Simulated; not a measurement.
Runs of the program on CaSi2. Symmetry: P-3m1, No. 164, trigonal system. Conventional cell: a = 3.850 Å, b = 3.850 Å, c = 5.200 Å, α = 90.00°, β = 90.00°, γ = 120.00°. Ca (site symmetry -3m) is surrounded by 6 Si at 3.04 Å. Si (site symmetry 3m) is surrounded by 3 Si at 2.45 Å. Measurements of this composition are mostly on another form, of space group No. 166.

```csv
task,level,cutoff (eV),screening (1/Å),share of exact exchange,points for each segment of the path,gap on the mesh (eV),pressure (GPa),largest force (eV/Å)
single point,r2SCANh,500,-,-,-,0.74,-1.5,(a)
single point,HSE06 form with a typed share of exact exchange,420,0.2,0.05,-,0.31,-0.9,0.84
band structure,HSE03,420,-,-,4,-,-1.3,0.97
single point,HSE06 form with a typed share of exact exchange,420,0.2,0.5,-,1.12,-2.1,(b)
single point,r2SCAN0,500,-,-,-,1.32,-1.7,1.07
```

Alike in all rows: potentials or basis built-in PAW; no spin polarisation; cell as given; k mesh 4 × 4 × 3; smearing fermi-dirac 0.05 eV; the mesh is coarse, so values aren't converged.

Problem. Fill in the values left out.

Solution. (a) 1.00; (b) 1.17.

Caveats: all runs use coarse meshes; the PAW data sets come from PBE, with cores solved anew for the run's functional, which leaves a small shift of forces and pressure; the thresholds are loose for stress; odd divisions of the mesh miss points on the zone boundary, where band edges often lie, so the gap on the mesh can be too wide (some runs); forces of over 1 eV/Å show positions far from the minimum, so gaps and moduli don't describe the material at rest (some runs).

A k mesh can miss the band edges.

Time and hardware: 5 timed runs behind this (inputs of 3 atoms) took 6.3 to 42 s of wall time each (median 8.2 s), on 2 threads of various AMD EPYC, Arm Neoverse and Intel Xeon processors, plus one NVIDIA H100 GPU for 2 of the runs. Among them: r2SCANh single point, 6.3 s on one NVIDIA H100 GPU, with 2 threads; HSE03 band structure, 42 s on 2 threads. The times give a sense of scale, and aren't a controlled comparison. The hosts were shared with other jobs. The program was a development build.
